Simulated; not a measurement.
# MnPd: relaxation of cell and atoms

These are results of an electronic-structure code, DFT, LDA, all-electron LAPW, scalar-relativistic, not measurements.

Command: `dft run input.yaml --threads 1 --pin off --max-ram 3072MiB --backend cpu --events-out ev --progress --plain --runs-dir out` The run took 16 min on 1 thread of Arm Neoverse N1, with other jobs on the host.

```yaml
crystal:
  lattice:
    - [2.8182692348, 0.0, 0.0]
    - [0.0, 2.8182692348, 0.0]
    - [0.0, 0.0, 3.5118161998]
  atoms:
    - { symbol: Mn, position: [0.0, 0.0, 0.0], spin: 4.0 }
    - { symbol: Pd, position: [0.5, 0.5, 0.5] }
magnetization:
  spin_polarized: true
kpoints:
  mp_grid: { grid: [11, 11, 9] }
scf:
  occupations: { method: fermi_dirac, width: 0.05 }
hamiltonian:
  xc: lda
  pseudopotentials: { kind: all_electron, lapw: { basis_error: 0.001 } }
output:
  forces: true
  stress: true
relax:
  f_tol: 0.005
  max_steps: 80
  cell: {}
```

The run is spin-polarised from parallel moments and ends with 4.32 μB in the cell; other orders may lie lower.

The geometry is COD entry 1522067, unchecked; take it as a test cell. The listed cell was then made from it by scaling, straining or moving an atom.

Each frame lists the cell vectors (Å), then Cartesian positions (Å); symmetry keeps all forces zero. Free energies count from the first step, -168649.0483 eV.

The walk took 13 evaluations in all; steps that aren't listed are left out.

Step 1: E = 0.0 meV, P = -2.65 GPa

```
cell 2.8183 0.0000 0.0000 0.0000 2.8183 0.0000 0.0000 0.0000 3.5118
Mn    0.0000    0.0000    0.0000
Pd    1.4091    1.4091    1.7559
```

Step 2: E = -4.0 meV, P = 0.61 GPa

```
cell 2.8075 0.0000 0.0000 0.0000 2.8075 0.0000 0.0000 0.0000 3.4736
Mn    0.0000    0.0000    0.0000
Pd    1.4037    1.4037    1.7368
```

Step 3: E = -4.4 meV, P = 0.09 GPa

```
cell 2.8133 0.0000 0.0000 0.0000 2.8133 0.0000 0.0000 0.0000 3.4702
Mn    0.0000    0.0000    0.0000
Pd    1.4067    1.4067    1.7351
```

Step 4: E = -4.6 meV, P = -0.07 GPa

```
cell 2.8216 0.0000 0.0000 0.0000 2.8216 0.0000 0.0000 0.0000 3.4555
Mn    0.0000    0.0000    0.0000
Pd    1.4108    1.4108    1.7278
```

Step 5: E = -4.7 meV, P = 0.00 GPa

```
cell 2.8281 0.0000 0.0000 0.0000 2.8281 0.0000 0.0000 0.0000 3.4410
Mn    0.0000    0.0000    0.0000
Pd    1.4141    1.4141    1.7205
```

Step 6: E = -4.8 meV, P = 0.05 GPa

```
cell 2.8343 0.0000 0.0000 0.0000 2.8343 0.0000 0.0000 0.0000 3.4285
Mn    0.0000    0.0000    0.0000
Pd    1.4171    1.4171    1.7142
```

Step 7: E = -4.9 meV, P = 0.09 GPa

```
cell 2.8408 0.0000 0.0000 0.0000 2.8408 0.0000 0.0000 0.0000 3.4157
Mn    0.0000    0.0000    0.0000
Pd    1.4204    1.4204    1.7078
```

Step 8: E = -5.4 meV, P = 0.11 GPa

```
cell 2.8546 0.0000 0.0000 0.0000 2.8546 0.0000 0.0000 0.0000 3.3899
Mn    0.0000    0.0000    0.0000
Pd    1.4273    1.4273    1.6949
```

Step 9: E = -7.5 meV, P = 0.04 GPa

```
cell 2.8856 0.0000 0.0000 0.0000 2.8856 0.0000 0.0000 0.0000 3.3277
Mn    0.0000    0.0000    0.0000
Pd    1.4428    1.4428    1.6639
```

Step 10:

```
cell 2.9710 0.0000 0.0000 0.0000 2.9710 0.0000 0.0000 0.0000 3.1566
Mn    0.0000    0.0000    0.0000
Pd    1.4855    1.4855    1.5783
```

Step 11: E = -8.4 meV, P = -0.07 GPa

```
cell 2.9048 0.0000 0.0000 0.0000 2.9048 0.0000 0.0000 0.0000 3.2869
Mn    0.0000    0.0000    0.0000
Pd    1.4524    1.4524    1.6434
```

(1) Give the energy, pressure of step 10.

(2) How does the relaxation end?

Results:

(1) E = -2.0 meV, P = -0.87 GPa, step rejected
```
Mn    0.0000    0.0000    0.0000
Pd    1.4855    1.4855    1.5783
```

(2) It converges, with a = 2.909 Å, b = 2.909 Å, c = 3.276 Å, α = 90.00°, β = 90.00°, γ = 90.00° (conventional cell, space group P4/mmm). The last solve (on a basis chosen afresh for the final cell, so its energy is not quite comparable) gives E = -8.5 meV, P = 0.01 GPa:
```
cell 2.9090 0.0000 0.0000 0.0000 2.9090 0.0000 0.0000 0.0000 3.2761
Mn    0.0000    0.0000    0.0000
Pd    1.4545    1.4545    1.6381
```
